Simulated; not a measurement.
## CaHClO: input, output and frames of a trajectory

Method: DFT PBE, scalar-relativistic, plane waves, PAW. Settings: plane waves to 420 eV, k-mesh 4×2×1 (shifted by 0.5, 0.5, 0.0 steps), Fermi–Dirac smearing 0.039 eV. The mesh is coarse. No spin polarisation.

16 atoms, starting at 1.01 times the perfect crystal's volume (space group P6_3mc, the cell as given, not relaxed at this level); Nosé–Hoover thermostat at 450 K, fixed cell; 75 steps of 0.5 fs. The run is short and not equilibrated.

Self-consistency was reached.

Command:
```bash
dft run input.yaml --threads 4 --pin off --max-ram 5120MiB --backend cpu --events-out ev --progress --plain --runs-dir out
```

Input:
```yaml
crystal:
  lattice:
    - [-1.9413471006, -3.3625118134, 0.0]
    - [-5.8240413019, 3.3625118134, 0.0]
    - [0.0, 0.0, -9.8424201037]
  atoms:
    - { symbol: Ca, position: [0.0, 0.6666666667, 0.99992765] }
    - { symbol: Ca, position: [0.5, 0.1666666667, 0.99992765] }
    - { symbol: Ca, position: [0.0, 0.3333333333, 0.49992765] }
    - { symbol: Ca, position: [0.5, 0.8333333333, 0.49992765] }
    - { symbol: H, position: [0.5, 0.5, 0.83306203] }
    - { symbol: H, position: [0.0, 0.0, 0.83306203] }
    - { symbol: H, position: [0.5, 0.5, 0.33306203] }
    - { symbol: H, position: [0.0, 0.0, 0.33306203] }
    - { symbol: Cl, position: [0.0, 0.6666666667, 0.683334] }
    - { symbol: Cl, position: [0.5, 0.1666666667, 0.683334] }
    - { symbol: Cl, position: [0.0, 0.3333333333, 0.183334] }
    - { symbol: Cl, position: [0.5, 0.8333333333, 0.183334] }
    - { symbol: O, position: [0.5, 0.5, 0.93187732] }
    - { symbol: O, position: [0.0, 0.0, 0.93187732] }
    - { symbol: O, position: [0.5, 0.5, 0.43187732] }
    - { symbol: O, position: [0.0, 0.0, 0.43187732] }
basis:
  ecutwfc: 420
kpoints:
  mp_grid: { grid: [4, 2, 1], shift: [0.5, 0.5, 0.0] }
hamiltonian:
  xc: pbe
scf:
  occupations: { method: fermi_dirac, width: 0.0388 }
  lower_state_search: "off"
  convergence: { dr2_threshold: 1.0e-07 }
output:
  forces: true
  stress: true
md:
  timestep: 0.5
  n_steps: 75
  ensemble: nvt_nose_hoover
  temperature: 450.0
  initial_velocities: maxwell_boltzmann
  seed: 14114
```

Output (its end):
```
...
SCF converged after 6 iterations
Free energy (F): -13942.301860 eV
Harris-Foulkes:  -13942.301860 eV  (|F-HF|=6.13e-9)
Internal energy: -13942.301860 eV  (E = F + TS)
E sigma→0 (E₀):  -13942.301860 eV
Fermi energy:    5.901251 eV
--- Per-component energies (eV) ---
  E_band       = -781.300492
  E_kinetic    = 2520.888523
  E_local      = -5929.313874  (includes V_loc(G=0)·N_el)
  E_nonlocal   = 566.566229
  E_hartree    = 2028.285836
  E_xc         = -1314.264159
  E_vxc        = -1603.166996  (∫ρ·V_xc dr)
  E_paw        = -6706.568680  (= ΣΔE_a)
  E_vpaw       = -392.852405  (= ΣTr[D̂ρ^β])
  E_aug_tail   = 0.005341  (compensation charges beyond the density's cutoff)
  E_ewald      = -5107.901076
  E_smearing   = -0.000000  (= −TS)
  E_closure    = 0.000000  (closes the sum)
  Σ components = -13942.301860   (vs F -13942.301860, Δ=0.00e0)
--- Forces (eV/Å), atoms counted from 1 ---
  atom   1  Ca    -0.08478229    -0.06042768    -0.07466791
  atom   2  Ca     0.57053367    -0.24432685    -0.03063634
  atom   3  Ca     0.00332416    -0.10611250    -0.80824094
  atom   4  Ca    -0.09026929     0.06050570    -0.14401264
  atom   5  H     -0.29797675    -0.41224053     0.09595716
  atom   6  H      0.01824882    -0.24057376    -0.60832536
  atom   7  H      0.07746356    -0.17241726     0.13696346
  atom   8  H      0.39244400    -0.40183810     0.85338301
  atom   9  Cl     0.00865100    -0.24635378     0.51083710
  atom  10  Cl    -0.04714528    -0.20549148     0.42984007
  atom  11  Cl     0.11888513    -0.29131294     0.45782612
  atom  12  Cl    -0.07271152     0.38565839     0.09458234
  atom  13  O      0.08900138     0.36210254     0.00179836
  atom  14  O     -0.21183760     0.42834735     0.21554409
  atom  15  O     -0.43313846     0.58696460    -0.43467195
  atom  16  O     -0.04068608     0.55744911    -0.69601393
  max |Σ_I F_I| component: 1.63e-4 eV/Å
--- Stress (GPa, compression-positive) ---
        0.710810      -0.158774       0.191128
       -0.158774       0.713867      -0.762388
        0.191128      -0.762390       0.431950
  P = ⅓ Tr σ = 0.6189 GPa (6.189 kbar)
--- MD trajectory: 75 steps, t = 0.0 → 37.5 fs ---
  final state: T = 141.3 K   F+E_penalty+E_count = -13942.30186031 eV   E_kin = 0.274018 eV
  conserved energy: peak-to-peak 2.174e-3 eV (1.358e-4 eV/atom) over 37.5 fs
```

Frames along the run (Å, eV/Å; dE is the potential energy from the first frame):

```xyz
16
Lattice="-1.941 -3.363 0.000 -5.824 3.363 0.000 0.000 0.000 -9.842" Properties=species:S:1:pos:R:3:forces:R:3 pbc="T T T" time_fs=0.00 dE_eV=0.0000 T_K=450
Ca   -3.883    2.242   -9.842    0.000    0.000    0.016
Ca   -1.941   -1.121   -9.842    0.000    0.000    0.016
Ca   -1.941    1.121   -4.920    0.000    0.000    0.016
Ca   -5.824    1.121   -4.920    0.000    0.000    0.016
H    -3.883    0.000   -8.199    0.000    0.000    0.117
H     0.000    0.000   -8.199    0.000    0.000    0.117
H    -3.883    0.000   -3.278    0.000    0.000    0.117
H     0.000    0.000   -3.278    0.000    0.000    0.117
Cl   -3.883    2.242   -6.726    0.000    0.000    0.049
Cl   -1.941   -1.121   -6.726    0.000    0.000    0.049
Cl   -1.941    1.121   -1.804    0.000    0.000    0.049
Cl   -5.824    1.121   -1.804    0.000    0.000    0.049
O    -3.883    0.000   -9.172    0.000    0.000   -0.182
O     0.000    0.000   -9.172    0.000    0.000   -0.182
O    -3.883    0.000   -4.251    0.000    0.000   -0.182
O     0.000    0.000   -4.251    0.000    0.000   -0.182
16
Lattice="-1.941 -3.363 0.000 -5.824 3.363 0.000 0.000 0.000 -9.842" Properties=species:S:1:pos:R:3:forces:R:3 pbc="T T T" time_fs=3.00 dE_eV=0.1321 T_K=383
Ca   -3.882    2.251   -9.836    0.006   -0.057    0.053
Ca   -1.952   -1.117   -9.846    0.084   -0.048    0.081
Ca   -1.942    1.122   -4.908    0.062   -0.101   -0.012
Ca   -5.822    1.113   -4.911   -0.047   -0.041   -0.064
H    -3.929   -0.081   -8.178    0.155    0.222   -1.138
H    -0.014   -0.048   -8.154    0.024    0.119   -1.288
H    -3.841   -0.072   -3.264   -0.032    0.080   -0.119
H     0.097   -0.151   -3.247   -0.366    0.461   -1.805
Cl   -3.882    2.251   -6.737    0.025   -0.009    0.127
Cl   -1.942   -1.110   -6.737    0.009   -0.032    0.132
Cl   -1.940    1.130   -1.818   -0.024   -0.011    0.134
Cl   -5.822    1.103   -1.806   -0.009    0.059    0.026
O    -3.869    0.009   -9.176   -0.208   -0.193    1.054
O     0.001   -0.003   -9.159   -0.056   -0.078    1.066
O    -3.867   -0.019   -4.240   -0.082    0.063    0.018
O    -0.018   -0.006   -4.254    0.459   -0.434    1.734
16
Lattice="-1.941 -3.363 0.000 -5.824 3.363 0.000 0.000 0.000 -9.842" Properties=species:S:1:pos:R:3:forces:R:3 pbc="T T T" time_fs=6.00 dE_eV=0.1828 T_K=356
Ca   -3.882    2.260   -9.829   -0.022   -0.102    0.002
Ca   -1.963   -1.113   -9.849    0.187   -0.108    0.079
Ca   -1.943    1.123   -4.896    0.101   -0.199   -0.124
Ca   -5.819    1.106   -4.902   -0.082   -0.111   -0.231
H    -3.964   -0.146   -8.231    0.113    0.145    0.622
H    -0.026   -0.087   -8.191   -0.019    0.044    0.973
H    -3.803   -0.136   -3.258   -0.068    0.155   -0.094
H     0.167   -0.267   -3.338   -0.207    0.299    0.603
Cl   -3.882    2.261   -6.747    0.045   -0.021    0.201
Cl   -1.942   -1.100   -6.747    0.014   -0.063    0.200
Cl   -1.939    1.138   -1.832   -0.036   -0.025    0.219
Cl   -5.820    1.085   -1.808   -0.011    0.108    0.012
O    -3.856    0.017   -9.175   -0.203   -0.081   -0.643
O     0.002   -0.006   -9.142   -0.047    0.042   -1.261
O    -3.852   -0.038   -4.230   -0.150    0.133   -0.019
O    -0.034   -0.015   -4.250    0.388   -0.217   -0.538
16
Lattice="-1.941 -3.363 0.000 -5.824 3.363 0.000 0.000 0.000 -9.842" Properties=species:S:1:pos:R:3:forces:R:3 pbc="T T T" time_fs=8.50 dE_eV=0.3291 T_K=281
Ca   -3.882    2.267   -9.824   -0.054   -0.127   -0.025
Ca   -1.972   -1.109   -9.852    0.277   -0.156    0.092
Ca   -1.944    1.123   -4.887    0.134   -0.285   -0.202
Ca   -5.818    1.099   -4.894   -0.123   -0.168   -0.336
H    -3.985   -0.190   -8.249    0.128    0.157    0.826
H    -0.037   -0.116   -8.180   -0.020    0.079    0.773
H    -3.775   -0.181   -3.258   -0.081    0.179    0.151
H     0.211   -0.343   -3.391   -0.012    0.104    1.565
Cl   -3.882    2.269   -6.756    0.060   -0.032    0.269
Cl   -1.943   -1.091   -6.756    0.016   -0.085    0.260
Cl   -1.938    1.145   -1.843   -0.041   -0.040    0.277
Cl   -5.819    1.071   -1.809   -0.014    0.146   -0.004
O    -3.847    0.024   -9.176   -0.249   -0.066   -0.813
O     0.003   -0.008   -9.132   -0.073    0.039   -1.146
O    -3.840   -0.053   -4.221   -0.214    0.227   -0.275
O    -0.045   -0.023   -4.247    0.265    0.030   -1.412
16
Lattice="-1.941 -3.363 0.000 -5.824 3.363 0.000 0.000 0.000 -9.842" Properties=species:S:1:pos:R:3:forces:R:3 pbc="T T T" time_fs=11.50 dE_eV=0.4759 T_K=206
Ca   -3.882    2.275   -9.818   -0.069   -0.148    0.003
Ca   -1.982   -1.106   -9.856    0.373   -0.202    0.138
Ca   -1.944    1.123   -4.875    0.156   -0.372   -0.264
Ca   -5.816    1.091   -4.886   -0.172   -0.193   -0.372
H    -3.997   -0.224   -8.226    0.408    0.603   -0.815
H    -0.051   -0.142   -8.128    0.077    0.344   -1.291
H    -3.749   -0.219   -3.250   -0.112    0.234    0.009
H     0.253   -0.414   -3.364   -0.817    1.113   -0.794
Cl   -3.881    2.278   -6.765    0.081   -0.046    0.340
Cl   -1.943   -1.081   -6.765    0.017   -0.103    0.320
Cl   -1.938    1.154   -1.855   -0.044   -0.061    0.338
Cl   -5.817    1.053   -1.811   -0.016    0.198   -0.022
O    -3.837    0.031   -9.181   -0.581   -0.495    0.822
O     0.003   -0.011   -9.124   -0.201   -0.200    0.784
O    -3.826   -0.070   -4.212   -0.253    0.295   -0.159
O    -0.057   -0.033   -4.249    1.152   -0.966    0.961
16
Lattice="-1.941 -3.363 0.000 -5.824 3.363 0.000 0.000 0.000 -9.842" Properties=species:S:1:pos:R:3:forces:R:3 pbc="T T T" time_fs=14.50 dE_eV=0.4558 T_K=216
Ca   -3.882    2.283   -9.812   -0.084   -0.164    0.001
Ca   -1.991   -1.103   -9.859    0.464   -0.251    0.140
Ca   -1.944    1.122   -4.864    0.165   -0.430   -0.371
Ca   -5.814    1.082   -4.879   -0.162   -0.211   -0.416
H    -3.977   -0.213   -8.251    0.237    0.339    0.245
H    -0.060   -0.142   -8.157   -0.009    0.140    0.376
H    -3.731   -0.238   -3.240   -0.137    0.262   -0.099
H     0.233   -0.400   -3.380   -0.473    0.690    0.176
Cl   -3.880    2.288   -6.774    0.084   -0.067    0.394
Cl   -1.944   -1.071   -6.774    0.011   -0.122    0.353
Cl   -1.937    1.162   -1.867   -0.033   -0.091    0.404
Cl   -5.816    1.037   -1.813   -0.037    0.229   -0.010
O    -3.830    0.036   -9.182   -0.447   -0.210   -0.215
O     0.002   -0.015   -9.114   -0.142    0.037   -0.927
O    -3.814   -0.086   -4.204   -0.279    0.368   -0.069
O    -0.063   -0.048   -4.248    0.842   -0.519    0.017
16
Lattice="-1.941 -3.363 0.000 -5.824 3.363 0.000 0.000 0.000 -9.842" Properties=species:S:1:pos:R:3:forces:R:3 pbc="T T T" time_fs=17.50 dE_eV=0.4405 T_K=225
Ca   -3.882    2.291   -9.806   -0.084   -0.164    0.025
Ca   -1.999   -1.100   -9.862    0.546   -0.292    0.145
Ca   -1.944    1.120   -4.854    0.159   -0.459   -0.459
Ca   -5.813    1.073   -4.872   -0.120   -0.199   -0.389
H    -3.937   -0.172   -8.255    0.107    0.135    0.936
H    -0.069   -0.129   -8.161   -0.046    0.064    0.905
H    -3.726   -0.234   -3.235   -0.122    0.211    0.152
H     0.175   -0.330   -3.369    0.016    0.092    1.623
Cl   -3.879    2.297   -6.781    0.081   -0.089    0.443
Cl   -1.944   -1.061   -6.782    0.005   -0.133    0.381
Cl   -1.936    1.171   -1.877   -0.015   -0.127    0.449
Cl   -5.814    1.021   -1.815   -0.065    0.254    0.002
O    -3.825    0.039   -9.184   -0.360    0.000   -0.908
O     0.001   -0.018   -9.108   -0.133    0.135   -1.505
O    -3.804   -0.099   -4.196   -0.324    0.491   -0.341
O    -0.065   -0.066   -4.247    0.355    0.079   -1.458
16
Lattice="-1.941 -3.363 0.000 -5.824 3.363 0.000 0.000 0.000 -9.842" Properties=species:S:1:pos:R:3:forces:R:3 pbc="T T T" time_fs=20.00 dE_eV=0.3846 T_K=255
Ca   -3.882    2.297   -9.801   -0.065   -0.157    0.092
Ca   -2.005   -1.098   -9.864    0.595   -0.312    0.180
Ca   -1.943    1.118   -4.847    0.151   -0.465   -0.488
Ca   -5.812    1.066   -4.868   -0.098   -0.161   -0.286
H    -3.895   -0.127   -8.209    0.197    0.374   -0.782
H    -0.079   -0.113   -8.114    0.104    0.228   -1.152
H    -3.729   -0.217   -3.224   -0.122    0.189    0.047
H     0.122   -0.259   -3.279   -0.465    0.520   -1.056
Cl   -3.878    2.304   -6.787    0.079   -0.108    0.479
Cl   -1.944   -1.054   -6.788   -0.001   -0.135    0.404
Cl   -1.936    1.177   -1.885    0.000   -0.156    0.473
Cl   -5.813    1.007   -1.816   -0.086    0.277    0.013
O    -3.822    0.042   -9.189   -0.488   -0.248    0.759
O    -0.001   -0.021   -9.109   -0.306   -0.020    0.477
O    -3.796   -0.108   -4.191   -0.335    0.547   -0.269
O    -0.065   -0.080   -4.251    0.842   -0.372    1.108
16
Lattice="-1.941 -3.363 0.000 -5.824 3.363 0.000 0.000 0.000 -9.842" Properties=species:S:1:pos:R:3:forces:R:3 pbc="T T T" time_fs=23.00 dE_eV=0.3293 T_K=284
Ca   -3.882    2.305   -9.794   -0.061   -0.143    0.111
Ca   -2.011   -1.097   -9.866    0.644   -0.334    0.181
Ca   -1.942    1.115   -4.838    0.142   -0.452   -0.571
Ca   -5.812    1.056   -4.862   -0.070   -0.140   -0.222
H    -3.831   -0.046   -8.206    0.056    0.170   -0.563
H    -0.084   -0.078   -8.132    0.044    0.096   -0.306
H    -3.743   -0.182   -3.210   -0.119    0.149   -0.195
H     0.027   -0.140   -3.244   -0.213    0.154   -1.416
Cl   -3.877    2.313   -6.793    0.064   -0.136    0.508
Cl   -1.945   -1.044   -6.794   -0.015   -0.140    0.409
Cl   -1.935    1.185   -1.894    0.028   -0.194    0.502
Cl   -5.812    0.992   -1.818   -0.108    0.293    0.045
O    -3.822    0.045   -9.192   -0.365   -0.057    0.528
O    -0.005   -0.024   -9.108   -0.267    0.125   -0.369
O    -3.789   -0.117   -4.186   -0.342    0.600   -0.056
O    -0.061   -0.099   -4.250    0.583    0.010    1.414
16
Lattice="-1.941 -3.363 0.000 -5.824 3.363 0.000 0.000 0.000 -9.842" Properties=species:S:1:pos:R:3:forces:R:3 pbc="T T T" time_fs=26.00 dE_eV=0.3578 T_K=272
Ca   -3.883    2.312   -9.788   -0.080   -0.109    0.072
Ca   -2.016   -1.096   -9.868    0.690   -0.353    0.141
Ca   -1.941    1.110   -4.831    0.107   -0.409   -0.695
Ca   -5.811    1.046   -4.858   -0.043   -0.119   -0.194
H    -3.761    0.049   -8.238    0.004   -0.023    0.987
H    -0.086   -0.034   -8.166   -0.081    0.011    1.323
H    -3.767   -0.134   -3.208   -0.090    0.073    0.034
H    -0.086   -0.004   -3.303    0.056    0.006    1.360
Cl   -3.875    2.321   -6.797    0.046   -0.166    0.534
Cl   -1.945   -1.036   -6.799   -0.028   -0.149    0.413
Cl   -1.934    1.192   -1.902    0.061   -0.230    0.502
Cl   -5.811    0.978   -1.820   -0.112    0.308    0.071
O    -3.823    0.047   -9.193   -0.316    0.113   -0.986
O    -0.010   -0.026   -9.111   -0.157    0.217   -1.953
O    -3.784   -0.122   -4.181   -0.363    0.657   -0.299
O    -0.053   -0.119   -4.244    0.305    0.174   -1.311
16
Lattice="-1.941 -3.363 0.000 -5.824 3.363 0.000 0.000 0.000 -9.842" Properties=species:S:1:pos:R:3:forces:R:3 pbc="T T T" time_fs=29.00 dE_eV=0.4319 T_K=235
Ca   -3.884    2.318   -9.781   -0.105   -0.077    0.060
Ca   -2.019   -1.096   -9.869    0.711   -0.354    0.138
Ca   -1.939    1.104   -4.826    0.080   -0.357   -0.764
Ca   -5.811    1.035   -4.853   -0.059   -0.079   -0.111
H    -3.693    0.143   -8.216   -0.243   -0.238   -0.682
H    -0.092    0.011   -8.125    0.097   -0.084   -1.097
H    -3.799   -0.080   -3.205   -0.060    0.001    0.006
H    -0.195    0.128   -3.293    0.412   -0.592   -0.651
Cl   -3.874    2.330   -6.800    0.036   -0.199    0.560
Cl   -1.945   -1.027   -6.804   -0.041   -0.154    0.428
Cl   -1.933    1.198   -1.908    0.096   -0.259    0.476
Cl   -5.810    0.964   -1.821   -0.102    0.323    0.093
O    -3.826    0.050   -9.197   -0.050    0.296    0.673
O    -0.016   -0.027   -9.121   -0.349    0.311    0.466
O    -3.780   -0.123   -4.178   -0.373    0.675   -0.291
O    -0.044   -0.137   -4.242   -0.050    0.789    0.696
16
Lattice="-1.941 -3.363 0.000 -5.824 3.363 0.000 0.000 0.000 -9.842" Properties=species:S:1:pos:R:3:forces:R:3 pbc="T T T" time_fs=31.50 dE_eV=0.5540 T_K=173
Ca   -3.885    2.324   -9.775   -0.115   -0.059    0.028
Ca   -2.020   -1.097   -9.870    0.699   -0.338    0.107
Ca   -1.938    1.099   -4.823    0.052   -0.299   -0.827
Ca   -5.810    1.026   -4.850   -0.080   -0.041   -0.095
H    -3.650    0.207   -8.227   -0.369   -0.407   -0.811
H    -0.092    0.043   -8.140    0.069   -0.144   -0.832
H    -3.829   -0.034   -3.203   -0.014   -0.079   -0.204
H    -0.260    0.204   -3.308    0.751   -1.044   -1.211
Cl   -3.872    2.336   -6.802    0.029   -0.222    0.554
Cl   -1.946   -1.021   -6.806   -0.049   -0.166    0.427
Cl   -1.932    1.203   -1.912    0.118   -0.277    0.464
Cl   -5.809    0.954   -1.822   -0.089    0.338    0.110
O    -3.829    0.053   -9.199    0.099    0.434    0.825
O    -0.022   -0.027   -9.129   -0.316    0.366    0.257
O    -3.779   -0.122   -4.177   -0.401    0.693   -0.090
O    -0.037   -0.149   -4.238   -0.383    1.244    1.299
16
Lattice="-1.941 -3.363 0.000 -5.824 3.363 0.000 0.000 0.000 -9.842" Properties=species:S:1:pos:R:3:forces:R:3 pbc="T T T" time_fs=34.50 dE_eV=0.6424 T_K=129
Ca   -3.886    2.330   -9.768   -0.101   -0.043   -0.052
Ca   -2.020   -1.099   -9.871    0.648   -0.299    0.009
Ca   -1.936    1.092   -4.820   -0.018   -0.188   -0.887
Ca   -5.810    1.016   -4.846   -0.077    0.012   -0.145
H    -3.623    0.255   -8.285   -0.054   -0.163    1.114
H    -0.089    0.073   -8.200   -0.085    0.012    1.481
H    -3.867    0.014   -3.213    0.033   -0.135    0.010
H    -0.286    0.222   -3.395    0.201   -0.115    1.517
Cl   -3.871    2.343   -6.803    0.018   -0.233    0.534
Cl   -1.947   -1.013   -6.809   -0.050   -0.188    0.425
Cl   -1.931    1.209   -1.916    0.114   -0.283    0.470
Cl   -5.809    0.941   -1.823   -0.078    0.362    0.111
O    -3.832    0.059   -9.198   -0.192    0.144   -1.023
O    -0.031   -0.025   -9.139   -0.139    0.192   -1.933
O    -3.779   -0.117   -4.176   -0.421    0.656   -0.302
O    -0.029   -0.158   -4.229    0.201    0.269   -1.329
16
Lattice="-1.941 -3.363 0.000 -5.824 3.363 0.000 0.000 0.000 -9.842" Properties=species:S:1:pos:R:3:forces:R:3 pbc="T T T" time_fs=37.50 dE_eV=0.6194 T_K=141
Ca   -3.887    2.336   -9.761   -0.085   -0.060   -0.075
Ca   -2.019   -1.101   -9.872    0.571   -0.244   -0.031
Ca   -1.934    1.085   -4.820    0.003   -0.106   -0.808
Ca   -5.810    1.005   -4.842   -0.090    0.061   -0.144
H    -3.607    0.284   -8.273   -0.298   -0.412    0.096
H    -0.090    0.100   -8.176    0.018   -0.241   -0.608
H    -3.902    0.052   -3.224    0.077   -0.172    0.137
H    -0.288    0.220   -3.379    0.392   -0.402    0.853
Cl   -3.869    2.350   -6.802    0.009   -0.246    0.511
Cl   -1.947   -1.005   -6.810   -0.047   -0.205    0.430
Cl   -1.929    1.214   -1.919    0.119   -0.291    0.458
Cl   -5.809    0.930   -1.824   -0.073    0.386    0.095
O    -3.836    0.066   -9.201    0.089    0.362    0.002
O    -0.042   -0.021   -9.157   -0.212    0.428    0.216
O    -3.782   -0.108   -4.176   -0.433    0.587   -0.435
O    -0.021   -0.165   -4.226   -0.041    0.557   -0.696
```

Wall-clock times with 16 atoms in the input: PBE single point, 1.5 s; PBE dynamics run, 65 s. They ran on 4 threads (processor not recorded). Each time covers all that its run computed. The program was a development build.
